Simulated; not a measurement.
## Bands of CaTl

```
CELL_PARAMETERS angstrom
3.84700 0.00000 0.00000
0.00000 3.84700 0.00000
0.00000 0.00000 3.84700
ATOMIC_POSITIONS crystal
Ca 0.00000 0.00000 0.00000
Tl 0.50000 0.50000 0.50000
```

Atom numbers follow the list: Ca1, Tl2.

The cell is COD entry 9008809, as deposited and not checked against the literature; nothing was relaxed.

No spin–orbit coupling, which matters for the heavy atoms here.

Method: DFT, PBE, all-electron LAPW, scalar-relativistic.

Settings: a Γ-centred 10×10×10 k mesh, Fermi–Dirac smearing of 0.03 eV, basis error target 1 meV/atom, no spin polarisation.

Points in fractions of the reciprocal vectors of this cell: Γ (0, 0, 0), X (0, 0.5, 0), M (0.5, 0.5, 0), R (0.5, 0.5, 0.5). The path joins them by straight lines in the order Γ–X–M–Γ–R–X–R–M; legs that retrace an earlier one aren't tabulated. Energies are in eV from the Fermi level.

(1) List the levels at Γ between -14 and 2.5 eV.

(2) List the levels at X between -14 and 2.5 eV.

(3) List the levels at R between -14 and 2.5 eV.

(4) What is the band gap?

Answers

(1) -11.58 (×2), -11.38 (×3), -8.39, 1.31 (×2).

(2) -11.55, -11.44 (×2), -11.37 (×2), -6.71, -3.37, 1.55, 1.70 (×2).

(3) -11.52 (×3), -11.21 (×2), -4.26, -1.37 (×3).

(4) none: with an odd electron count and no spin polarisation the bands can't all be full, a metal in this set-up (spin order or a larger cell could open a gap).

Run time: the run behind this (2 atoms in its input) took 19 s of wall time on one thread (processor not recorded). Launch command: `dft run input.yaml --threads 1 --pin off --max-ram 2048MiB --backend cpu --events-out ev --progress --plain --runs-dir out`. The program was a development build.
